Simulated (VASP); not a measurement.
# NaFeO2 (R-3m) in VASP: further runs

Runs on NaFeO2. Level: LDA. Tasks: optical spectrum, density of states, core levels.

Everything below comes from runs of VASP 6.6.1. Logs are shortened: lines on timing, memory, paths and dates and some standing lists are left out, and cuts for length are marked.

### Step 1. The structure

It takes space group R-3m (No. 166, trigonal). The conventional cell has a = 3.018 Å, b = 3.018 Å, c = 16.011 Å, α = 90.00°, β = 90.00°, γ = 120.00°. Fe (site symmetry -3m) has 6 O at 2.06 Å as nearest neighbours. Around Na (site symmetry -3m) lie 6 O at 2.35 Å. Around O (site symmetry 3m) lie 3 Fe at 2.06 Å and 3 Na at 2.35 Å.

The cell is a database's computed one.

### Step 2. Optical spectrum, LDA, collinear spin, ferromagnetic start

File INCAR:

```
SYSTEM = NaFeO2
PREC = Accurate
ENCUT = 520
EDIFF = 1E-7
ISMEAR = 0
SIGMA = 0.02
LREAL = .False.
LASPH = .True.
NELM = 150
ALGO = Fast
ISIF = 2
LWAVE = .False.
LCHARG = .False.
ISPIN = 2
MAGMOM = 3 0 0 0
LORBIT = 11
LMAXMIX = 4
GGA = CA
LOPTICS = .True.
NBANDS = 46
NEDOS = 2000
CSHIFT = 0.1
```

File KPOINTS:

```
Automatic mesh
0
Gamma
  10 10 10
  0 0 0
```

File POSCAR:

```
NaFeO2
1.0
    1.5090029946      0.8712232851      5.3370547170
   -1.5090029946      0.8712232851      5.3370547170
    0.0000000000     -1.7424465703      5.3370547170
Fe Na O
1 1 2
Direct
    0.5000000000      0.5000000000      0.5000000000
    0.0000000000      0.0000000000      0.0000000000
    0.2348611600      0.2348611600      0.2348611600
    0.7651388400      0.7651388400      0.7651388400
```

Potentials or basis: VASP PAW LDA potentials, release 64 (Fe, Na_pv, O).

Launch:

```
> cat potpaw_LDA.64/Fe/POTCAR potpaw_LDA.64/Na_pv/POTCAR potpaw_LDA.64/O/POTCAR > POTCAR
> mpirun -np 1 vasp_std > vasp.out
```

OUTCAR:

```text
SYSTEM = NaFeO2
   PREC = Accurate
   ENCUT = 520
   EDIFF = 1E-7
   ISMEAR = 0
   LREAL = .False.
   LASPH = .True.
   NELM = 150
   ISIF = 2
   ISPIN = 2
   LORBIT = 11
   GGA = CA

 ion  position               nearest neighbor table
   1  0.500  0.500  0.500-   3 2.06   4 2.06   3 2.06   3 2.06   4 2.06   4 2.06
   2  0.000  0.000  0.000-   4 2.35   4 2.35   3 2.35   3 2.35   4 2.35   3 2.35
   3  0.235  0.235  0.235-   1 2.06   1 2.06   1 2.06   2 2.35   2 2.35   2 2.35
   4  0.765  0.765  0.765-   1 2.06   1 2.06   1 2.06   2 2.35   2 2.35   2 2.35

  LATTYP: Found a trigonal (rhomboedric) cell.
 ALAT       =     5.6142918612
 COS(alpha) =     0.8555158434

  Lattice vectors:

 A1 = (   1.5090029946,   0.8712232851,   5.3370547170)
 A2 = (  -1.5090029946,   0.8712232851,   5.3370547170)
 A3 = (   0.0000000000,  -1.7424465703,   5.3370547170)

Analysis of symmetry for initial positions (statically):
=====================================================================
 Subroutine PRICEL returns:
 Original cell was already a primitive cell.

 Routine SETGRP: Setting up the symmetry group for a
 trigonal (rhombohedral) supercell.

 Subroutine GETGRP returns: Found 12 space group operations
 (whereof 12 operations were pure point group operations)
 out of a pool of 12 trial point group operations.

The static configuration has the point symmetry D_3d.

Analysis of symmetry for dynamics (positions and initial velocities):
=====================================================================
 Subroutine PRICEL returns:
 Original cell was already a primitive cell.

 Routine SETGRP: Setting up the symmetry group for a
 trigonal (rhombohedral) supercell.

 Subroutine GETGRP returns: Found 12 space group operations
 (whereof 12 operations were pure point group operations)
 out of a pool of 12 trial point group operations.

The dynamic configuration has the point symmetry D_3d.

Analysis of structural, dynamic, and magnetic symmetry:
=====================================================================
 Subroutine PRICEL returns:
 Original cell was already a primitive cell.

 Routine SETGRP: Setting up the symmetry group for a
 trigonal (rhombohedral) supercell.

 Subroutine GETGRP returns: Found 12 space group operations
 (whereof 12 operations were pure point group operations)
 out of a pool of 12 trial point group operations.

The overall configuration has the point symmetry D_3d.

 Subroutine INISYM returns: Found 12 space group operations
 (whereof 12 operations are pure point group operations),
 and found     1 'primitive' translations

----------------------------------------------------------------------------------------

                                     Primitive cell

  volume of cell :      42.0991

  direct lattice vectors                    reciprocal lattice vectors
     1.509002995  0.871223285  5.337054717     0.331344604  0.191301896  0.062456420
    -1.509002995  0.871223285  5.337054717    -0.331344604  0.191301896  0.062456420
     0.000000000 -1.742446570  5.337054717     0.000000000 -0.382603793  0.062456420

  length of vectors
     5.614291861  5.614291861  5.614291861     0.387667985  0.387667985  0.387667985

  position of ions in fractional coordinates (direct lattice)
     0.500000000  0.500000000  0.500000000
     0.000000000  0.000000000  0.000000000
     0.234861160  0.234861160  0.234861160
     0.765138840  0.765138840  0.765138840

  ion indices of the primitive-cell ions
[... 134 lines left out ...]

 spin component 1

 k-point     1 :       0.0000    0.0000    0.0000
  band No.  band energies     occupation
      1     -19.3154      1.00000
      2     -19.1600      1.00000
      3     -19.1600      1.00000
      4     -15.4332      1.00000
      5     -14.0534      1.00000
      6      -2.9260      1.00000
[... 661 lines left out ...]
     24      19.6658      0.00000
     25      21.4265      0.00000

 [... further k-points ...]

 spin component 2

 k-point     1 :       0.0000    0.0000    0.0000
  band No.  band energies     occupation
      1     -19.3100      1.00000
      2     -19.1554      1.00000
      3     -19.1554      1.00000
      4     -15.3458      1.00000
      5     -13.9927      1.00000
      6      -2.6126      1.00000
[... 661 lines left out ...]
     24      19.8638      0.00000
     25      21.6386      0.00000

 [... further k-points ...]

 [bands above 25 left out]

------------------------ aborting loop because EDIFF is reached ----------------------------------------

  FORCE on cell =-STRESS in cart. coord.  units (eV):
  Direction    XX          YY          ZZ          XY          YZ          ZX
  --------------------------------------------------------------------------------------
  -------------------------------------------------------------------------------------
  Total       -5.8542309     -5.8542309     -4.6394176      0.0000000      0.0000000      0.0000000
  in kB     -222.7962887   -222.7962887   -176.5637601      0.0000000      0.0000000      0.0000000
  external PRESSURE =    -207.3854458 kB  Pullay stress =       0.0000000 kB

 VOLUME and BASIS-vectors are now :
 -----------------------------------------------------------------------------
  energy-cutoff  :      520.00
  volume of cell :       42.10
      direct lattice vectors                 reciprocal lattice vectors
     1.509002995  0.871223285  5.337054717     0.331344604  0.191301896  0.062456420
    -1.509002995  0.871223285  5.337054717    -0.331344604  0.191301896  0.062456420
     0.000000000 -1.742446570  5.337054717     0.000000000 -0.382603793  0.062456420

 POSITION                                       TOTAL-FORCE (eV/Angst)
 -----------------------------------------------------------------------------------
      0.00000     -0.00000      8.00558         0.000000      0.000000      0.000000
      0.00000      0.00000      0.00000         0.000000      0.000000      0.000000
      0.00000     -0.00000      3.76040         0.000000      0.000000     -1.422661
      0.00000     -0.00000     12.25076         0.000000     -0.000000      1.422661
 -----------------------------------------------------------------------------------
    total drift:                                0.000000     -0.000000      0.000000

  FREE ENERGIE OF THE ION-ELECTRON SYSTEM (eV)
  ---------------------------------------------------
  free  energy   TOTEN  =       -27.3780426982 eV

  energy  without entropy=      -27.3763874363  energy(sigma->0) =      -27.37721507

 electrical conductivity sigma (Mega S m-1) (frequency dependency in vasprun.xml)
  --------------------------------------------------------------------------------------
       0.009       0.000       0.000
       0.000       0.009      -0.000
       0.000      -0.000       0.004

  frequency dependent IMAGINARY DIELECTRIC FUNCTION (independent particle, no local field effects) density-density
     E(ev)      X         Y         Z        XY        YZ        ZX
  --------------------------------------------------------------------------------------------------------------
     0.00000     0.00000     0.00000     0.00000     0.00000     0.00000     0.00000
     0.78636    13.62258    13.62258     1.10447     0.00000    -0.00000    -0.00000
     1.57271     8.88773     8.88773     1.69973     0.00000    -0.00000    -0.00000
     2.35907     3.11095     3.11095     1.42425     0.00000    -0.00000    -0.00000
     3.14542     3.73532     3.73532     1.23158     0.00000    -0.00000     0.00000
     3.93178     8.97202     8.97202     4.42548     0.00000    -0.00000     0.00000
[... 92 lines left out ...]
    77.06281     0.00038     0.00038     0.00039     0.00000    -0.00000    -0.00000
    77.84916     0.00036     0.00036     0.00037     0.00000    -0.00000    -0.00000

  frequency dependent      REAL DIELECTRIC FUNCTION (independent particle, no local field effects) density-density
     E(ev)        X           Y           Z          XY          YZ          ZX
  --------------------------------------------------------------------------------------------------------------
     0.00000    80.46449    80.46449    32.38750    -0.00000    -0.00000    -0.00000
     0.78636   -10.30351   -10.30351     3.38584     0.00000    -0.00000    -0.00000
     1.57271     6.73958     6.73958     5.95236     0.00000    -0.00000     0.00000
     2.35907     1.18185     1.18185     4.91300    -0.00000    -0.00000    -0.00000
     3.14542     6.07226     6.07226     6.18172    -0.00000    -0.00000     0.00000
     3.93178     4.79322     4.79322     7.89619     0.00000    -0.00000    -0.00000
[... 92 lines left out ...]
    77.06281     0.89126     0.89126     0.88944    -0.00000     0.00000    -0.00000
    77.84916     0.89419     0.89419     0.89242    -0.00000     0.00000    -0.00000

  frequency dependent IMAGINARY DIELECTRIC FUNCTION (independent particle, no local field effects) current-current
     E(ev)      X         Y         Z        XY        YZ        ZX
  --------------------------------------------------------------------------------------------------------------
     0.00000   360.76982   360.76982   128.30677    -0.00000    -0.00000    -0.00000
     0.78636    10.47476    10.47476     1.69006     0.00000    -0.00000    -0.00000
     1.57271     9.59106     9.59106     2.32427    -0.00000    -0.00000    -0.00000
     2.35907     3.11904     3.11904     1.75354     0.00000    -0.00000    -0.00000
     3.14542     4.05475     4.05475     1.55983     0.00000    -0.00000    -0.00000
     3.93178     9.16004     9.16004     4.77563    -0.00000    -0.00000     0.00000
[... 92 lines left out ...]
    77.06281     0.00010     0.00010     0.00010    -0.00000    -0.00000     0.00000
    77.84916     0.00009     0.00009     0.00009    -0.00000    -0.00000     0.00000

  frequency dependent      REAL DIELECTRIC FUNCTION (independent particle, no local field effects) current-current
     E(ev)        X           Y           Z          XY          YZ          ZX
  --------------------------------------------------------------------------------------------------------------
     0.00000    34.24533    34.24533     2.92049     0.00000    -0.00000     0.00000
     0.78636   -12.29548   -12.29548     3.58344    -0.00000    -0.00000     0.00000
     1.57271     5.89389     5.89389     5.84290    -0.00000    -0.00000     0.00000
     2.35907     1.05978     1.05978     4.84161     0.00000    -0.00000     0.00000
     3.14542     5.90798     5.90798     6.13120    -0.00000    -0.00000     0.00000
     3.93178     4.38324     4.38324     7.68793     0.00000    -0.00000    -0.00000
[... 92 lines left out ...]
    77.06281     0.89140     0.89140     0.88949    -0.00000     0.00000     0.00000
    77.84916     0.89432     0.89432     0.89247    -0.00000     0.00000     0.00000

 total charge

# of ion       s       p       d       tot
------------------------------------------
    1        0.350   0.484   6.097   6.931
    2        0.069   6.004   0.000   6.073
    3        1.552   3.362   0.000   4.914
    4        1.552   3.362   0.000   4.914
--------------------------------------------------
tot          3.523  13.213   6.097  22.832

 magnetization (x)

# of ion       s       p       d       tot
------------------------------------------
    1        0.012   0.015   1.961   1.987
    2        0.006   0.001   0.000   0.007
    3        0.007   0.016   0.000   0.023
    4        0.007   0.016   0.000   0.023
--------------------------------------------------
tot          0.032   0.048   1.961   2.040
```

Wall time 15 min (1 thread of Intel Xeon 6975P-C (Granite Rapids), shared host); peak memory 0.74 GiB.

Results:

- Free energy: -27.3780 eV
- Pressure: -20.7 GPa
- Largest force: 1.423 eV/Å
- Band gap on the k mesh: none (metal or under the smearing width)
- Net moment: 2.10 μB per cell
- Site moments: Fe +1.99; Na +0.01; O +0.02 μB
- Valence electrons inside the program's atomic spheres: Fe 6.93; Na 6.07; O 4.91

Forces on the atoms (eV/Å):
```
Fe   0.000  0.000  0.000
Na   0.000  0.000  0.000
O    0.000  0.000 -1.423
O    0.000  0.000  1.423
```

Dielectric function (mean over the directions given):
```
energy (eV)  real part  imaginary part
       0.31      24.96           41.74
       0.94      -1.69            4.09
       1.65       5.10            7.14
       2.28       2.10            2.92
       2.99       5.91            2.05
       3.70       7.16            5.96
       4.33       1.88            7.14
       5.03       0.82            5.70
       5.66       0.08            4.69
       6.37      -0.44            2.15
       7.08      -0.53            1.94
       7.71       0.62            1.04
       8.41       1.19            1.05
       9.12       1.46            1.12
       9.75       1.67            1.03
      10.46       2.03            1.46
      11.09       1.80            1.69
      11.80       1.91            1.77
      12.50       1.73            2.11
      13.13       1.10            2.26
      13.84       1.01            1.70
      14.55       1.08            1.77
      15.18       1.11            1.97
      15.88       0.60            2.09
      16.51       0.28            1.84
      17.22       0.42            1.36
      17.93       0.32            1.45
      18.56       0.28            1.13
      19.27       0.46            1.20
      19.97       0.25            1.01
```

Caveat: spectra need much finer meshes, so this one isn't converged; independent-particle spectra lack excitons; the intraband (Drude) part of a metal's response may be missing; so large a pressure means that the cell lies far from this level's equilibrium, or that cutoff or potentials fall short; a cell with one magnetic atom can't hold antiferromagnetic order, which such compounds often take; semilocal functionals often make such compounds metallic where correlation or magnetic order opens a gap, which also shifts bond lengths; forces of over 1 eV/Å show positions far from the minimum, so gaps and moduli don't describe the material at rest. With open d or f shells a metallic result of LDA can be an artefact of self-interaction; +U or a hybrid may open a gap.

### Step 3. Density of states, LDA, collinear spin, ferromagnetic start

POSCAR is that of step 2.

File INCAR.step1:

```
SYSTEM = NaFeO2
ALGO     = Normal         ! electronic algorithm
EDIFF    = 1E-6           ! SCF threshold, eV
ENCUT    = 520            ! plane-wave cutoff, eV
ISIF     = 2              ! what is computed and relaxed
ISMEAR   = 0              ! smearing method
ISPIN    = 2              ! spin polarisation
LASPH    = .TRUE.         ! aspherical terms in the spheres
LCHARG   = .TRUE.         ! write CHGCAR
LMAXMIX  = 4              ! l up to which the mixer works
LREAL    = .FALSE.        ! projectors in reciprocal space
LWAVE    = .FALSE.        ! write WAVECAR
MAGMOM   = 3 0 0 0        ! initial moments
NBANDS   = 26             ! bands
NELM     = 100            ! most SCF steps
PREC     = Accurate       ! precision mode
SIGMA    = 0.02           ! smearing width, eV
```

File KPOINTS.step1:

```
k-points
0
G
  10 10 10
  0 0 0
```

File INCAR.step2:

```
SYSTEM = NaFeO2
ALGO     = Normal         ! electronic algorithm
EDIFF    = 1E-6           ! SCF threshold, eV
ENCUT    = 520            ! plane-wave cutoff, eV
ICHARG   = 11             ! starting density
ISIF     = 2              ! what is computed and relaxed
ISMEAR   = -5             ! smearing method
ISPIN    = 2              ! spin polarisation
LASPH    = .TRUE.         ! aspherical terms in the spheres
LCHARG   = .FALSE.        ! write CHGCAR
LMAXMIX  = 4              ! l up to which the mixer works
LORBIT   = 11             ! projections on sites
LREAL    = .FALSE.        ! projectors in reciprocal space
LWAVE    = .FALSE.        ! write WAVECAR
MAGMOM   = 3 0 0 0        ! initial moments
NBANDS   = 26             ! bands
NEDOS    = 1001           ! points of the DOS
NELM     = 100            ! most SCF steps
PREC     = Accurate       ! precision mode
SIGMA    = 0.02           ! smearing width, eV
```

File KPOINTS.step2:

```
k-points
0
G
  15 15 15
  0 0 0
```

Potentials or basis: VASP PAW LDA potentials, release 64 (Fe, Na_pv, O).

Launch:

```
> cat potpaw_LDA.64/Fe/POTCAR potpaw_LDA.64/Na_pv/POTCAR potpaw_LDA.64/O/POTCAR > POTCAR
> cp INCAR.step1 INCAR
> cp KPOINTS.step1 KPOINTS
> mpirun -np 1 vasp_std > vasp.out
> cp INCAR.step2 INCAR
> cp KPOINTS.step2 KPOINTS
> mpirun -np 1 vasp_std > vasp.out
```

Run time: 19 min. Hardware: 1 thread of Intel Xeon 6975P-C (Granite Rapids), shared host; peak memory 0.63 GiB.

Results (log left out):

| Item | Value |
| --- | --- |
| Net moment | 2.38 μB per cell |
| Site moments | Fe +2.26; Na +0.01; O +0.05 μB |
| Valence electrons inside the program's atomic spheres | Fe 6.91; Na 6.07; O 4.92 |

Levels at points of the mesh, in eV from the Fermi level:
Spin up:
```tsv
k point	band 13	band 14	band 15	band 16	band 17	band 18
(0.00, 0.00, 0.00)	-2.42	-1.65	0.44	0.44	2.76	6.66
```
Spin down:
| k point | band 8 | band 9 | band 10 | band 11 | band 12 | band 13 | band 14 | band 15 | band 16 | band 17 |
| --- | --- | --- | --- | --- | --- | --- | --- | --- | --- | --- |
| (0.00, 0.00, 0.00) | -4.56 | -2.51 | -2.34 | -2.34 | -0.53 | -0.53 | 0.18 | 1.79 | 1.79 | 2.95 |

States per cell in windows of 0.5 eV (zero at the Fermi level; states under -8 eV left out):
| from (eV) | up | down | Fe1_d_down | Fe1_d_up | O3_p_down | O4_p_down | O3_p_up | O4_p_up |
| --- | --- | --- | --- | --- | --- | --- | --- | --- |
| -8.0 | 0.00 | 0.00 | 0.00 | 0.00 | 0.00 | 0.00 | 0.00 | 0.00 |
| -7.5 | 0.00 | 0.00 | 0.00 | 0.00 | 0.00 | 0.00 | 0.00 | 0.00 |
| -7.0 | 0.16 | 0.01 | 0.00 | 0.03 | 0.00 | 0.00 | 0.03 | 0.03 |
| -6.5 | 0.65 | 0.28 | 0.03 | 0.13 | 0.06 | 0.06 | 0.13 | 0.13 |
| -6.0 | 1.19 | 0.78 | 0.09 | 0.23 | 0.18 | 0.18 | 0.26 | 0.26 |
| -5.5 | 0.65 | 0.94 | 0.09 | 0.25 | 0.23 | 0.23 | 0.13 | 0.13 |
| -5.0 | 1.29 | 0.44 | 0.08 | 0.40 | 0.11 | 0.11 | 0.28 | 0.28 |
| -4.5 | 0.58 | 1.63 | 0.37 | 0.15 | 0.42 | 0.42 | 0.14 | 0.14 |
| -4.0 | 0.82 | 0.76 | 0.09 | 0.13 | 0.22 | 0.22 | 0.23 | 0.23 |
| -3.5 | 0.50 | 0.77 | 0.05 | 0.07 | 0.24 | 0.24 | 0.14 | 0.14 |
| -3.0 | 0.31 | 0.52 | 0.02 | 0.03 | 0.18 | 0.18 | 0.10 | 0.10 |
| -2.5 | 1.29 | 0.07 | 0.00 | 1.06 | 0.03 | 0.03 | 0.06 | 0.06 |
| -2.0 | 1.62 | 0.00 | 0.00 | 1.21 | 0.00 | 0.00 | 0.14 | 0.14 |
| -1.5 | 0.31 | 0.00 | 0.00 | 0.21 | 0.00 | 0.00 | 0.03 | 0.03 |
| -1.0 | 0.00 | 0.24 | 0.20 | 0.00 | 0.01 | 0.01 | 0.00 | 0.00 |
| -0.5 | 0.71 | 1.09 | 0.93 | 0.43 | 0.04 | 0.04 | 0.09 | 0.09 |
| 0.0 | 1.33 | 2.15 | 1.88 | 0.75 | 0.08 | 0.08 | 0.22 | 0.22 |
| 0.5 | 0.00 | 0.00 | 0.00 | 0.00 | 0.00 | 0.00 | 0.00 | 0.00 |
| 1.0 | 0.00 | 0.73 | 0.53 | 0.00 | 0.05 | 0.05 | 0.00 | 0.00 |
| 1.5 | 0.00 | 1.33 | 0.93 | 0.00 | 0.14 | 0.14 | 0.00 | 0.00 |
| 2.0 | 0.00 | 0.00 | 0.00 | 0.00 | 0.00 | 0.00 | 0.00 | 0.00 |
| 2.5 | 0.00 | 0.00 | 0.00 | 0.00 | 0.00 | 0.00 | 0.00 | 0.00 |
| 3.0 | 0.02 | 0.01 | 0.00 | 0.00 | 0.00 | 0.00 | 0.00 | 0.00 |
| 3.5 | 0.03 | 0.02 | 0.00 | 0.00 | 0.00 | 0.00 | 0.00 | 0.00 |
| 4.0 | 0.05 | 0.04 | 0.00 | 0.00 | 0.00 | 0.00 | 0.00 | 0.00 |
| 4.5 | 0.06 | 0.06 | 0.00 | 0.00 | 0.00 | 0.00 | 0.01 | 0.01 |
| 5.0 | 0.09 | 0.08 | 0.00 | 0.00 | 0.01 | 0.01 | 0.01 | 0.01 |
| 5.5 | 0.14 | 0.13 | 0.00 | 0.00 | 0.01 | 0.01 | 0.01 | 0.01 |
| 6.0 | 0.19 | 0.17 | 0.00 | 0.00 | 0.01 | 0.01 | 0.01 | 0.01 |
| 6.5 | 0.23 | 0.23 | 0.00 | 0.00 | 0.02 | 0.02 | 0.02 | 0.02 |
| 7.0 | 0.22 | 0.22 | 0.00 | 0.00 | 0.02 | 0.02 | 0.02 | 0.02 |
| 7.5 | 0.23 | 0.23 | 0.00 | 0.00 | 0.02 | 0.02 | 0.02 | 0.02 |

Caveat: a cell with one magnetic atom can't hold antiferromagnetic order, which such compounds often take; semilocal functionals often make such compounds metallic where correlation or magnetic order opens a gap, which also shifts bond lengths; tetrahedron occupations give inexact forces and stress in metals.

(Part 1 of 2 ends here.)
